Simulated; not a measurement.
**TlF under changes of volume**

One of the cells (21.633 Å³/atom); the others are scaled copies at fixed shape and fractional positions:

```
Tl F
1.0
     0.00000    2.74750    3.04000
     2.59000    0.00000    3.04000
     2.59000    2.74750    0.00000
Tl F
1 1
Direct
  0.00000 0.00000 0.00000
  0.50000 0.50000 0.50000
```

| Property | Result |
| --- | --- |
| Program | unnamed code |
| Functional | PBE |
| Potentials or basis | built-in PAW |
| Cutoff | 420 eV (not typed: the program's choice for these potentials) |
| k mesh | 8 × 8 × 8 |
| Occupations | fermi-dirac, width 0.05 eV |
| Spin | no spin polarisation |

```csv
volume (Å³/atom),energy over the lowest point (meV/atom),pressure (GPa),gap on the mesh (eV)
20.335,64.21,7.1,1.69
20.767,46.72,5.9,1.78
21.200,32.34,4.8,1.86
21.633,20.74,3.8,1.93
22.065,?,?,?
22.498,4.85,2.1,2.07
22.931,0.00,1.4,2.14
```

Task: What does the run at 22.065 Å³/atom give?

Result: Energy over the lowest point 11.66 meV/atom; pressure 2.9 GPa; gap on the mesh 2.00 eV.

Worked out: A Birch-Murnaghan fit of order 3 (a polynomial in V^(-2/3)) to the other rows has no minimum within the range. It gives 11.69 meV/atom at 22.065 Å³/atom, against the run's 11.66, and -dE/dV = 2.9 GPa, against 2.9. A straight line through the other rows of the gap, of slope 3.7 eV per unit of ln V (its deformation potential), gives 2.00 eV, against the run's 2.00.

Energies are extrapolated to zero smearing.

Caveats: spin-orbit coupling is left out, which as a rule narrows the gap of such compounds by several tenths of an eV.

A mesh can miss the band edges.

Time and hardware: 7 timed runs behind this (PBE single point; inputs of 2 atoms) took 1.2 to 1.5 s of wall time each (median 1.2 s), on 2 threads of Arm Neoverse V2. Launch command: `dft run input.yaml --threads 2 --pin off --max-ram 5120MiB --backend cpu --events-out ev --progress --plain --runs-dir out`. The hosts were shared, so the times are rough. The program was a development build.
